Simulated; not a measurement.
The cell is a 4-atom cell of RbBiS2 (R-3m) from a materials database; cell and atoms were relaxed with r2SCAN. The symmetry is R-3m (No. 166, trigonal); conventional cell a = 4.160 Å, c = 23.130 Å, 28.88 Å³ an atom. Rb is surrounded by 6 S at 3.32 Å; Bi is surrounded by 6 S at 2.86 Å; S is surrounded by 3 Bi at 2.86 Å and 3 Rb at 3.32 Å.

```cif
data_structure
_symmetry_space_group_name_H-M 'R-3m:H'
_symmetry_Int_Tables_number 166
_cell_length_a 4.1595
_cell_length_b 4.1595
_cell_length_c 23.1301
_cell_angle_alpha 90.000
_cell_angle_beta 90.000
_cell_angle_gamma 120.000
_cell_volume 346.57
loop_
_atom_site_label
_atom_site_type_symbol
_atom_site_symmetry_multiplicity
_atom_site_Wyckoff_symbol
_atom_site_fract_x
_atom_site_fract_y
_atom_site_fract_z
_atom_site_occupancy
Rb1 Rb 3 b 0.66667 0.33333 0.83333 1
Bi1 Bi 3 a 0.00000 0.00000 0.00000 1
S1 S 6 c 0.00000 0.00000 0.73392 1
```

3 runs of the program on this cell differ in the functional (and in the settings that go with it). Levels are in eV from each run's valence top; v1 is the last filled band, c1 the first empty one.

Run A, mean stress -2.7 GPa (compression positive):

| point | v2 | v1 | c1 | c2 |
| --- | --- | --- | --- | --- |
| Γ | -0.72 | -0.72 | 1.42 | 2.95 |
| T | -0.63 | -0.38 | 1.23 | 2.79 |
| H₂ | -0.88 | -0.03 | 3.64 | 3.94 |
| L | -0.63 | -0.45 | 2.51 | 3.84 |

Run B, mean stress +0.9 GPa (compression positive):

| point | v2 | v1 | c1 | c2 |
| --- | --- | --- | --- | --- |
| Γ | -0.76 | -0.76 | 1.55 | 3.04 |
| T | -0.67 | -0.39 | 1.38 | 2.89 |
| H₂ | -0.91 | -0.03 | 3.76 | 4.05 |
| L | -0.67 | -0.44 | 2.63 | 3.92 |

Run C, mean stress 0.0 GPa (compression positive):

| point | v2 | v1 | c1 | c2 |
| --- | --- | --- | --- | --- |
| Γ | -0.85 | -0.85 | 1.83 | 3.29 |
| T | -0.77 | -0.40 | 1.68 | 3.13 |
| H₂ | -1.00 | -0.02 | 4.12 | 4.41 |
| L | -0.76 | -0.45 | 2.95 | 4.23 |

Problem. Match the runs to LDA, PBE, r2SCAN.

Solution. A is LDA, B is PBE, C is r2SCAN. In order of the gap: LDA 1.23, PBE 1.38, r2SCAN 1.68 eV. The stress vanishes for r2SCAN, which relaxed the cell.

Calculated for a static, non-magnetic cell.

Spin-orbit coupling is left out; in compounds of Pb, Bi, Tl or Hg it can lower a gap by up to about 1 eV, split its edges or invert the bands.

Wall times with 4 atoms in the input: LDA single point, 11 s; PBE band structure, 15 s; PBE relaxation, 20 s; r2SCAN single point, 30 s; r2SCAN relaxation, 70 s. They ran on 2 threads of Arm Neoverse N1. Launch command: `dft run input.yaml --threads 2 --pin off --max-ram 2211MiB --backend cpu --events-out ev --progress --plain --runs-dir out`. Each time covers all that its run computed. The hosts were shared with other jobs. The program was a development build.
